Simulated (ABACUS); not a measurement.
A run of ABACUS 3.10.1:

File INPUT:

```
INPUT_PARAMETERS
suffix              ScB2
calculation         scf
basis_type          lcao
pseudo_dir          ./
orbital_dir         ./
symmetry            1
dft_functional      pbe
ecutwfc             100
pseudo_rcut         10
nspin               1
nbands              13
ks_solver           genelpa
smearing_method     fd
smearing_sigma      0.00367493
scf_thr             1e-07
scf_nmax            100
mixing_type         broyden
mixing_beta         0.7
cal_force           1
cal_stress          1
out_mul             1
out_chg             1
out_pot             2
out_elf             1
```

The input STRU:

```
ATOMIC_SPECIES
Sc 44.9559 Sc.upf
B 10.8100 B.upf

NUMERICAL_ORBITAL
Sc_confined-atom_8au_4s3p3d1f.orb
B_confined-atom_7au_3s3p2d1f.orb

LATTICE_CONSTANT
1.8897261246

LATTICE_VECTORS
3.1500000000 0.0000000000 0.0000000000
-1.5750000000 2.7279800219 0.0000000000
0.0000000000 0.0000000000 3.5200000000

ATOMIC_POSITIONS
Direct

Sc
0.0
1
0.0000000000 0.0000000000 0.0000000000 1 1 1

B
0.0
2
0.6666666667 0.3333333333 0.5000000000 1 1 1
0.3333333333 0.6666666667 0.5000000000 1 1 1
```

File KPT:

```
K_POINTS
0
Gamma
10 10 8 0 0 0
```

Potentials or basis: PseudoDojo NC SR 0.4.1 PBE standard, TZDP LCAO (the cutoffs set its grid).

Run with:

```bash
$ OMP_NUM_THREADS=1 mpirun -np 4 abacus > log
```

Hardware: 4 MPI ranks on Intel(R) Xeon(R) CPU @ 2.80GHz (Skylake/Cascade Lake) (shared host).

Question: Estimate the wall time of this run.

Answer: It took 24 s on 4 MPI ranks on Intel(R) Xeon(R) CPU @ 2.80GHz (Skylake/Cascade Lake), with other jobs on the host, peak memory 0.64 GiB a rank. Counts: scf iterations 9, k points 70, bands 13, basis 93, ranks 4.
